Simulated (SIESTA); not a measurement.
CuPd (Skaergaardite):

```xyz
2
Lattice="2.9880 0.0000 0.0000 0.0000 2.9880 0.0000 0.0000 0.0000 2.9880" Properties=species:S:1:pos:R:3 pbc="T T T"
Pd    1.4940    1.4940    1.4940
Cu    0.0000    0.0000    0.0000
```

Base run:

* Program: SIESTA 5.4.2
* Functional: LDA
* Potentials or basis: PseudoDojo 0.4 standard (LDA files)
* Basis: DZP (energy shift 0.003 Ry; two zetas on semicore shells)
* Grid cutoff: 800 Ry
* Energy shift: 0.003 Ry
* k mesh: 9 × 9 × 9
* Occupations: fermi-dirac, width 0.05 eV
* Spin: no spin polarisation

Its results: band gap on the k mesh none (metal or under the smearing width); pressure -9.6 GPa.

Problem. The run is repeated on the same cell with these changes: functional from LDA to PBEsol; potentials or basis from PseudoDojo 0.4 standard (LDA files) to PseudoDojo 0.4 standard (PBEsol files). What comes out?

Solution. Band gap on the k mesh none (metal or under the smearing width); pressure -3.5 GPa.

Caveats: short orbitals over semicore shells can move pressures by several GPa; the basis of atomic orbitals isn't converged, which shifts pressures, moduli and gaps.

Not every run made on this cell is shown here.

Wall time of the runs with 2 atoms in the input: PBEsol band structure, 79 s on one thread of Arm Neoverse V1; LDA band structure, 2 min on one thread of AMD EPYC 7R43 (Zen 3). Launch command: `siesta < CuPd.fdf > CuPd.out 2>&1`. Each time covers all that its run computed. The hosts were shared with other jobs.
